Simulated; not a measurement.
Input and command of a calculation (plane waves; scalar-relativistic PAW potentials unless the input names others):

```yaml
crystal:
  lattice:
    - [4.5282497697, 0.0, 0.0]
    - [0.0, 4.5282497697, 0.0]
    - [0.0, 0.0, 3.1081946126]
  atoms:
    - { symbol: Rh, position: [0.0, 0.0, 0.0] }
    - { symbol: Rh, position: [0.5, 0.5, 0.5] }
    - { symbol: O, position: [0.3068411343, 0.3068411343, 0.0] }
    - { symbol: O, position: [0.1931588657, 0.8068411343, 0.5] }
    - { symbol: O, position: [0.6931588657, 0.6931588657, 0.0] }
    - { symbol: O, position: [0.8068411343, 0.1931588657, 0.5] }
basis:
  ecutwfc: 420
kpoints:
  mp_grid: { grid: [8, 8, 12] }
hamiltonian:
  xc: pbe
scf:
  OCCUPATIONS: { method: gaussian, width: 0.1 }
  max_iter: 60
output:
  forces: true
  eigenvalues: true
  stress: true
```

```bash
dft run input.yaml --threads 1 --pin off --max-ram 2560MiB --backend cpu --events-out ev --progress --plain --runs-dir out
```

Task: Will this input run?

Result: The program refuses it, because of a misspelt key (the key scf.occupations typed as OCCUPATIONS). With the key spelt rightly it is accepted.

Abridged log:
```
Error: YAML parse error: error: line 20 column 3: unknown field `OCCUPATIONS`, expected one of max_iter, algorithm, n_extra_bands, self_checks, convergence, lower_state_search, omitted_lower_state_checks, lower_solution_reach, mixing, occupations, eigensolver, initial_density, exx
  --> <input>:20:3
   |
18 |   xc: pbe
19 | scf:
20 |   OCCUPATIONS: { method: gaussian, width: 0.1 }
   |   ^ unknown field `OCCUPATIONS`, expected one of max_iter, algorithm, n_extra_bands, self_checks, convergence, lower_state_search, omitted_lower_state_checks, lower_solution_reach, mixing, occupations, eigensolver, initial_density, exx
21 |   max_iter: 60
22 | output:
   |
```